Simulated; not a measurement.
# Will it converge? VS

VS is taken as an experimental structure (space group P6_3/mmc), 4 atoms in the cell. Source: COD entry 9008922, which need not be the ambient phase.

```xyz
4
Lattice="3.3600 0.0000 0.0000 -1.6800 2.9098 0.0000 0.0000 0.0000 5.8130" Properties=species:S:1:pos:R:3 pbc="T T T"
V     0.0000    0.0000    0.0000
V     0.0000    0.0000    2.9065
S     0.0000    1.9399    1.4532
S     1.6800    0.9699    4.3598
```

Atoms are numbered from 1 in the order listed.

The calculation used DFT, PBE, PAW, plane waves, scalar-relativistic.

```json
{
 "Plane-wave cutoff": "420 eV",
 "k-point mesh": "7×7×4 (Γ-centred)",
 "Occupations": "Fermi–Dirac smearing, 0.03 eV",
 "Valence electrons": "38",
 "Spin": "off"
}
```

The starting density is a sum of atomic densities corrected by a trained network, so it is already close to self-consistency.

Spin is off, though the compound may be magnetic.

Default run: converged in 7 iterations, with no gap on the k-mesh. The search for lower states is off, and runs that name a mixer don't switch to direct minimisation.

(1) Change to Broyden, β 0.7, history 3, no preconditioner (limit 50 iterations). Does it converge, and to what?

(2) What happens with direct minimisation (limit 150 iterations)?

(3) What happens with Broyden, β 0.3, history 2, no preconditioner (limit 50 iterations)?

(4) Change to Anderson, β 1.2, history 8 (limit 50 iterations). Does it converge, and to what?

(5) Rank these settings by the iterations they needed, fewest first.
A. Broyden, β 0.3, history 2, no preconditioner
B. Broyden, β 0.7, history 3, no preconditioner
C. default SCF settings

Answers

(1) Converged in 6 iterations: the same free energy.

(2) Converged in 6 iterations: the same free energy.

(3) Converged in 8 iterations: the same free energy.

(4) Input refused. invalid value for `scf.mixing.beta`: must be finite and in (0, 1]; got 1.2

(5) B (6), C (7), A (8).

Time and hardware: 4 of the runs behind this (inputs of 4 atoms) took 0.93 to 3.5 s of wall time each, on 2 threads of Arm Neoverse V2. Launch command: `dft run input.yaml --threads 2 --pin off --max-ram 5120MiB --backend cpu --events-out ev --progress --plain --runs-dir out`. The hosts were shared, and the program was a development build.
